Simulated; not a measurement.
AgI: how the free axis answers a strain

AgI, F-43m, a = 6.628 Å. The compound has several low-lying forms, and this is one of them. The program: PBE, PAW, 420 eV, Γ-centred 6×6×4 mesh on 4 atoms, Gaussian smearing 0.02 eV; no spin polarisation. Series: biaxial strain in the a-b plane, c and atoms relaxed; x is the strain in per cent. The axes a, b, c are those of the computed cell (4.685, 4.685, 6.634 Å), along [1 1 0], [-1 1 0], [0 0 1] of the cell named above. y is the change of c in per cent of 6.634 Å.

| x (%) | y (%) |
| --- | --- |
| -6.0 | ? |
| -4.0 | 6.04 |
| -2.0 | 3.05 |
| 0.0 | 0.00 |
| 2.0 | -3.21 |
| 4.0 | -6.53 |
| 6.0 | -9.70 |

Problem. Fit y = c1 x + c2 x² to the other rows, say what c1 measures, and predict the missing y.

Solution. Least squares on the rows shown. y = −1.560 x − 0.01124 x². With no stress along c, c1 = −2C12/C11 = -1.560. At −2 the volume would not change at all; a value this near to it means that the crystal resists a change of volume much more than one of shape. At x = -6.0 the fit asked for gives 8.96 %. The run gave 8.99 %, so the fit is 0.03 % too low, within the rms miss on the fitted rows (0.06 %).

Run times: 14 of the runs behind this (inputs of 4 atoms) took 8.8 to 53 s of wall time each (median 30 s), on one thread (processor not recorded). Among them: PBE single point, 8.8 s; PBE cell relaxation (6 runs), 36 to 53 s each. This isn't a like-for-like benchmark. The program was a development build.
